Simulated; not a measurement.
Structure: PbI₂ (started from an entry of an open crystallographic database), at its r2SCAN+rVV10 minimum. It is trigonal, R-3m (No. 166); a = 4.564 Å, c = 21.236 Å in the conventional setting, 42.56 Å³ an atom. Around Pb lie 6 I at 3.24 Å; around I lie 3 Pb at 3.24 Å.

3 runs of a plane-wave code on this cell differ in the functional (and in the settings that go with it). Levels are in eV from each run's valence top; v1 is the last filled band, c1 the first empty one.

Run A, mean stress +0.7 GPa (compression positive):

| point | v5 | v3 | v1 | c1 | c2 | c3 |
| --- | --- | --- | --- | --- | --- | --- |
| Γ | -1.21 | -1.13 | -0.99 | 3.78 | 4.58 | 4.58 |
| T | -1.39 | -0.95 | 0.00 | 3.59 | 4.63 | 4.63 |
| H₂ | -3.03 | -1.50 | -0.48 | 4.70 | 5.36 | 5.83 |
| L | -2.57 | -1.91 | -0.60 | 4.45 | 5.49 | 5.75 |

Run B, mean stress +0.7 GPa (compression positive):

| point | v5 | v3 | v1 | c1 | c2 | c3 |
| --- | --- | --- | --- | --- | --- | --- |
| Γ | -1.17 | -1.11 | -0.95 | 3.13 | 3.92 | 3.92 |
| T | -1.34 | -0.92 | 0.00 | 2.95 | 3.97 | 3.97 |
| H₂ | -2.95 | -1.45 | -0.45 | 4.03 | 4.68 | 5.14 |
| L | -2.49 | -1.85 | -0.57 | 3.80 | 4.81 | 5.06 |

Run C, mean stress -1.5 GPa (compression positive):

| point | v5 | v3 | v1 | c1 | c2 | c3 |
| --- | --- | --- | --- | --- | --- | --- |
| Γ | -0.96 | -0.89 | -0.79 | 2.30 | 3.12 | 3.12 |
| T | -1.13 | -0.71 | 0.00 | 2.06 | 3.16 | 3.16 |
| H₂ | -2.67 | -1.24 | -0.41 | 3.20 | 3.81 | 4.25 |
| L | -2.25 | -1.63 | -0.53 | 2.95 | 3.96 | 4.18 |

**Question.** Match the runs to LDA, HSE06, PBE0.

**Answer.** A is PBE0, B is HSE06, C is LDA. In order of the gap: LDA 2.06, HSE06 2.95, PBE0 3.59 eV.

Spin-unpolarised throughout; all numbers are computed.

Spin-orbit coupling is left out; in compounds of Pb, Bi, Tl or Hg it can lower a gap by up to about 1 eV, split its edges or invert the bands.

The stress of a hybrid is loosely converged in these runs.

Cost: 6 timed runs behind this (inputs of 3 atoms) took 2.1 s to 1.7 min of wall time each (median 21 s), on 2 threads (processor not recorded). Among them: LDA single point, 2.1 s; PBE band structure, 3.5 s; r2SCAN+rVV10 relaxation, 31 s; HSE06 single point, 94 s; PBE0 single point, 1.7 min. Launch command: `dft run input.yaml --threads 2 --pin off --max-ram 2211MiB --backend cpu --events-out ev --progress --plain --runs-dir out`. Each time covers all that its run computed. The program was a development build.
